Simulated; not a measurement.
TiAu (P-6m2): spin–orbit coupling, moments along [001]

Computed with an electronic-structure code, DFT, PBE, PAW with the program's default frozen-core files, fully relativistic files with spin-orbit coupling.

Command: `dft run input.yaml --threads 3 --pin off --max-ram 6144MiB --backend cpu --events-out ev --progress --plain --runs-dir out`

```yaml
crystal:
  lattice:
    - [2.9864759274, 0.0, 0.0]
    - [-1.4932379637, 2.5863640209, 0.0]
    - [0.0, 0.0, 4.554018]
  atoms:
    - { symbol: Ti, position: [0.0, 0.0, 0.0], spin: 0.4, spin_axis: [0.0, 0.0, 1.0] }
    - { symbol: Au, position: [0.3333333333, 0.6666666667, 0.5] }
magnetization:
  noncollinear: true
  spin_orbit: true
kpoints:
  mp_grid: { grid: [9, 9, 6] }
scf:
  occupations: { method: fermi_dirac, width: 0.1 }
  convergence: { dr2_threshold: 1.0e-09 }
  max_iter: 120
  lower_state_search: "off"
hamiltonian:
  xc: pbe
  pseudopotentials: { kind: paw_fr }
output:
  eigenvalues: false
  hubbard: { sites: [{ species: Ti, l: d }, { species: Au, l: d }] }
```

Output:

```
settings of this run that can trade accuracy for cost: output.eigenvalues: false. Do not mix this run's numbers with those of runs without the same settings; the input reference describes each key
Engine: dft
Pseudopotentials: kind: paw_fr
Pseudopotential: Ti, paw_fr, valence charge 12, recommended cutoff 420 eV (normal), Ti.paw#standard-fr
Pseudopotential: Au, paw_fr, valence charge 19, recommended cutoff 420 eV (normal), Au.paw#standard-fr
Functional definition: PBE
  parameter kappa = 0.804
  parameter beta = 0.06672455060314922
  exchange = pbe_x(kappa = kappa, mu = beta*pi^2/3)
  correlation = pbe_c(beta = beta)
Crystal: 2 atoms, lattice volume = 35.176 Å³
Basis set: ecut = 420 eV, 675 PW (Γ)
Bands: 40, of which v1, the nominal top of the filled ones, is band 31 counted from 1 (30 counted from 0)
Symmetry: 6 space group operations + 6 with time reversal
Magnetic group: BNS 187.213 (UNI 1443), of the structure as read, at distance tolerance 3.3e-5 Å
k-points: 76 of 486 (time reversal used)
Projection manifold: j_resolved (fully-relativistic pseudo-atomic orbitals)
Non-local potential: Ti, projectors of the file, l = 0: 3, l = 1: 4, l = 2: 6, l = 3: 2
Non-local potential: Au, projectors of the file, l = 0: 3, l = 1: 4, l = 2: 4, l = 3: 2
PAW form: soft (Blöchl's): semilocal exchange-correlation on the pseudo side does not see the compensation charge
PAW one-centre angular grid: Ti, 590 points (default); XC on 96 Gauss nodes
PAW one-centre angular grid: Au, 590 points (default); XC on 64 Gauss nodes
Initial density: superposition of atomic densities (chi_scale 0.1, normalization cell, long waves kept (reshape's long-wave potential 0.00 eV rms))
Starting moments: Σ|m| = 0.4 μB on 1 of 2 sites
Initial wavefunctions: pseudopotential atomic-orbital guess
Functional: x = pbe(κ = 0.804, μ = 0.2195149727645171), c = pbe(β = 0.06672455060314922)
SCF iter   1: F=—  HF=-15708.022882 eV  |F-HF|=—  |Δ(HF+E_count)|=         —  Δρ=6.77e-1  dr2=3.80e2  dr2_m=1.27e-2  ethr=3.10e-3  |M|=2.11e-1 ∫|m|=2.78e-1 μB  |m|>n=0.0e0 m-floor=0.0e0 τ_xc=3.0e-16 mc-row=0.0e0  β_m=0.30  ⟨swp⟩=7.3  Hψ=14616  notcnv=0
preconditioner: auto → none  [metal: Δε(μ)=0.005 eV  Ē_g=4.349 eV  σ=0.100 eV  W_gap=0.01  n_scr=8 (ndim 8)  ℏωp=24.2 eV  f_vac=0.000  D(μ)=2.68/eV (n_scr^D=34)  sad-step TF]
SCF iter   2: F=—  HF=-15689.509202 eV  |F-HF|=—  |Δ(HF+E_count)|=    1.85e1  Δρ=1.75e-1  dr2=1.02e1  dr2_m=4.85e-2  ethr=3.10e-3  |M|=1.57e-1 ∫|m|=1.58e-1 μB  |m|>n=0.0e0 m-floor=0.0e0 τ_xc=3.7e-5 mc-row=0.0e0  β_m=0.30  ⟨swp⟩=4.7  Hψ=9038  notcnv=0  defer=1
SCF iter   3: F=—  HF=-15687.681795 eV  |F-HF|=—  |Δ(HF+E_count)|=    1.83e0  Δρ=1.06e-1  dr2=4.86e0  dr2_m=1.97e-2  ethr=3.10e-3  |M|=1.72e-1 ∫|m|=1.73e-1 μB  |m|>n=0.0e0 m-floor=0.0e0 τ_xc=4.3e-5 mc-row=0.0e0  β_m=0.30  ⟨swp⟩=3.1  Hψ=6644  notcnv=0  defer=55
SCF iter   4: F=—  HF=-15687.008042 eV  |F-HF|=—  |Δ(HF+E_count)|=   6.74e-1  Δρ=3.25e-2  dr2=7.93e-1  dr2_m=5.17e-3  ethr=3.10e-3  |M|=2.07e-1 ∫|m|=2.08e-1 μB  |m|>n=0.0e0 m-floor=0.0e0 τ_xc=4.6e-5 mc-row=0.0e0  β_m=0.30  ⟨swp⟩=3.4  Hψ=6728  notcnv=0  defer=9
[...]
SCF iter  23: F=—  HF=-15686.952259 eV  |F-HF|=—  |Δ(HF+E_count)|=   1.08e-5  Δρ=1.54e-4  dr2=1.86e-7  dr2_m=1.92e-6  ethr=4.01e-10  |M|=5.74e-1 ∫|m|=5.77e-1 μB  |m|>n=0.0e0 m-floor=0.0e0 τ_xc=4.8e-4 mc-row=0.0e0  β_m=0.71  ⟨swp⟩=3.9  Hψ=7677  notcnv=0
SCF iter  24: F=—  HF=-15686.952261 eV  |F-HF|=—  |Δ(HF+E_count)|=   1.35e-6  Δρ=5.69e-5  dr2=1.34e-8  dr2_m=2.62e-7  ethr=4.01e-10  |M|=5.72e-1 ∫|m|=5.75e-1 μB  |m|>n=0.0e0 m-floor=0.0e0 τ_xc=4.7e-4 mc-row=0.0e0  β_m=0.75  ⟨swp⟩=2.5  Hψ=5331  notcnv=0
SCF iter  25: F=—  HF=-15686.952261 eV  |F-HF|=—  |Δ(HF+E_count)|=   4.99e-7  Δρ=4.30e-6  dr2=5.31e-10  dr2_m=1.51e-9  ethr=3.23e-12  |M|=5.69e-1 ∫|m|=5.72e-1 μB  |m|>n=0.0e0 m-floor=0.0e0 τ_xc=4.6e-4 mc-row=0.0e0  β_m=0.85  ⟨swp⟩=1.7  Hψ=10193  notcnv=0
iter 26 did not close the SCF: its close was put off for a magnetic moment that had not settled (scf_convergence_deferred on its scf_iter line)
SCF iter  26: F=-15686.952261 eV  HF=-15686.952261 eV  |F-HF|=3.89e-10  |Δ(HF+E_count)|=   1.03e-8  Δρ=3.52e-6  dr2=5.43e-10  dr2_m=1.00e-9  ethr=1.71e-12  |M|=5.69e-1 ∫|m|=5.72e-1 μB  |m|>n=0.0e0 m-floor=0.0e0 τ_xc=4.6e-4 mc-row=0.0e0  β_m=0.89  ⟨swp⟩=4.0  Hψ=8195  notcnv=0
SCF iter  27: F=-15686.952261 eV  HF=-15686.952261 eV  |F-HF|=4.38e-10  |Δ(HF+E_count)|=   2.06e-9  Δρ=8.86e-7  dr2=5.63e-10  dr2_m=3.28e-11  ethr=1.71e-12  |M|=5.69e-1 ∫|m|=5.72e-1 μB  |m|>n=0.0e0 m-floor=0.0e0 τ_xc=4.6e-4 mc-row=0.0e0  ⟨swp⟩=1.0  Hψ=8970  notcnv=0
SCF 1 converged in 27 iterations: F = -15686.952261 eV  dr2 = 5.63e-10
  greatest PAW one-centre occupation: 1.000 electrons in one spin orbital (limit 2), on the Au atom at site 1 (counted from 0), in its partial waves of l = 0
SCF converged after 27 iterations
Magnetization: |M| = 0.5690 μB,  M = (-0.0000, -0.0000, +0.5690) μB
Absolute magnetization: 0.5722 μB (∫|m|, with the PAW one-centre terms)
  site 0: m = (+0.0000, -0.0000, +0.4092) μB, |m| = 0.4092 μB  (R = 1.18 Å)
  site 1: m = (+0.0000, -0.0000, +0.0128) μB, |m| = 0.0128 μB  (R = 1.18 Å)
Free energy (F): -15686.952261 eV
Harris-Foulkes:  -15686.952261 eV  (|F-HF|=4.38e-10)
Internal energy: -15686.869515 eV  (E = F + TS)
E sigma→0 (E₀):  -15686.910888 eV
Entropy (-TS):   -0.082746 eV (-41.373 meV/atom)
Fermi energy:    16.753720 eV
--- Per-component energies (eV) ---
  E_band       = -416.013971
  E_kinetic    = 875.286655
  E_local      = -2760.621345  (includes V_loc(G=0)·N_el)
  E_nonlocal   = 66.676390
  E_hartree    = 1162.645718
  E_xc         = -326.266185
  E_vxc        = -398.234350  (∫ρ·V_xc dr)
  E_paw        = -10780.844533  (= ΣΔE_a)
  E_vpaw       = -524.413875  (= ΣTr[D̂ρ^β])
  E_aug_tail   = 0.001442  (compensation charges beyond the density's cutoff)
  E_ewald      = -3923.747656
  E_smearing   = -0.082746  (= −TS)
  E_closure    = 0.000000  (closes the sum)
  Σ components = -15686.952261   (vs F -15686.952261, Δ=0.00e0)
--- Occupation matrices: 2 shells (Löwdin-built; ε = 2.00e-2, provisional) ---
  Ti0 d_3D: site group D3h (-6m2)
  Ti0 d_3D spinor Tr n = 2.9818  λ = 0.186 0.239 0.242 0.284 0.285 0.298 0.328 0.328 0.391 0.401  [z2 1.00 E1/2(1.00) | 2× x2-y2 0.50 E5/2(0.50) | 3× z2 0.33 E1/2(0.67) | 2× xz 0.50 E1/2(0.50) | 2× x2-y2 0.50 E5/2(0.50)]
  Au1 d_5D: site group D3h (-6m2)
  Au1 d_5D spinor Tr n = 9.5727  λ = 0.936 0.938 0.942 0.944 0.957 0.958 0.967 0.968 0.981 0.981  [10× z2 0.20 E1/2(0.40)]
  Tr n, λ and their labels are of the run-group-symmetrised matrices; stabiliser: 12 of 24 elements of G0×{1,Θ} (closed), max defect 2.6e-15 at τ = 4.2e-3
settings of this run that can trade accuracy for cost: output.eigenvalues: false. Do not mix this run's numbers with those of runs without the same settings; the input reference describes each key
```

occupations.tsv:

```
# site	symbol	l	channel	k	occupation	cluster	real_ylm_label	real_ylm_weight	cubic_label	cubic_weight	pseudocubic_irrep	site_irrep	w_site_irrep	cell_site_irrep	w_cell_site_irrep
# site_irrep/w_site_irrep = the cluster's dominant irrep under the shell's site group (Mulliken, in the setting of the per-shell frame z, x; double-valued rows on a spinor block under rep=spin_orbital) and its weight, the cluster's purity; - without a site group
# cell_site_irrep/w_cell_site_irrep = the same under the site's group on the run's cell, the crystal's operations that keep its lattice, with its own per-shell comment where it differs; - as there, and where that group is no smaller or either group is refused
# basis = Löwdin-built
# labels = run-group-symmetrised matrices
# epsilon = 0.02 provisional = true under_converged = false
# stabiliser = 12/24 closed max_defect = 2.6194e-15 tolerance = 0.0042426
# site 0 Ti l=2_3D: orbit=0, site group D3h (-6m2), |G|=12, z=[0.000000, 0.000000, 1.000000], x=[0.866025, -0.500000, 0.000000], rep=spin_orbital
0	Ti	2_3D	spinor	0	0.185857	0	z2	0.9978	z2	0.9978	-	E1/2	1.0000	-	-
0	Ti	2_3D	spinor	1	0.239321	1	x2-y2	0.4996	x2-y2	0.4996	-	E5/2	0.5000	-	-
0	Ti	2_3D	spinor	2	0.242010	1	x2-y2	0.4996	x2-y2	0.4996	-	E5/2	0.5000	-	-
0	Ti	2_3D	spinor	3	0.283768	2	z2	0.3333	z2	0.3333	-	E1/2	0.6667	-	-
0	Ti	2_3D	spinor	4	0.285422	2	z2	0.3333	z2	0.3333	-	E1/2	0.6667	-	-
0	Ti	2_3D	spinor	5	0.298205	2	z2	0.3333	z2	0.3333	-	E1/2	0.6667	-	-
0	Ti	2_3D	spinor	6	0.327704	3	xz	0.4991	xz	0.4991	-	E1/2	0.5000	-	-
0	Ti	2_3D	spinor	7	0.327815	3	xz	0.4991	xz	0.4991	-	E1/2	0.5000	-	-
0	Ti	2_3D	spinor	8	0.391083	4	x2-y2	0.4991	x2-y2	0.4991	-	E5/2	0.5000	-	-
0	Ti	2_3D	spinor	9	0.400588	4	x2-y2	0.4991	x2-y2	0.4991	-	E5/2	0.5000	-	-
# Tr n = 2.981772
# site 1 Au l=2_5D: orbit=1, site group D3h (-6m2), |G|=12, z=[0.000000, 0.000000, 1.000000], x=[0.866025, -0.500000, 0.000000], rep=spin_orbital
1	Au	2_5D	spinor	0	0.935772	0	z2	0.2000	z2	0.2000	-	E1/2	0.4000	-	-
1	Au	2_5D	spinor	1	0.938404	0	z2	0.2000	z2	0.2000	-	E1/2	0.4000	-	-
1	Au	2_5D	spinor	2	0.942275	0	z2	0.2000	z2	0.2000	-	E1/2	0.4000	-	-
1	Au	2_5D	spinor	3	0.944300	0	z2	0.2000	z2	0.2000	-	E1/2	0.4000	-	-
1	Au	2_5D	spinor	4	0.957093	0	z2	0.2000	z2	0.2000	-	E1/2	0.4000	-	-
1	Au	2_5D	spinor	5	0.957864	0	z2	0.2000	z2	0.2000	-	E1/2	0.4000	-	-
1	Au	2_5D	spinor	6	0.966911	0	z2	0.2000	z2	0.2000	-	E1/2	0.4000	-	-
1	Au	2_5D	spinor	7	0.967867	0	z2	0.2000	z2	0.2000	-	E1/2	0.4000	-	-
1	Au	2_5D	spinor	8	0.980798	0	z2	0.2000	z2	0.2000	-	E1/2	0.4000	-	-
1	Au	2_5D	spinor	9	0.981383	0	z2	0.2000	z2	0.2000	-	E1/2	0.4000	-	-
# Tr n = 9.572667
```

Site moments (μB): Ti1 (0.00, 0.00, 0.41); Au2 (0.00, 0.00, 0.01). Cell moment 0.57 μB.

The runs typed with the search for lower states off end where their start leads. The magnetic state is the one that this cell and start allow. It needn't be the compound's measured order, which may need a larger cell or be absent.

It took 19 s on 3 threads of Intel(R) Xeon(R) Platinum 8488C (Sapphire Rapids), with other jobs on the host, peak memory 0.62 GiB.
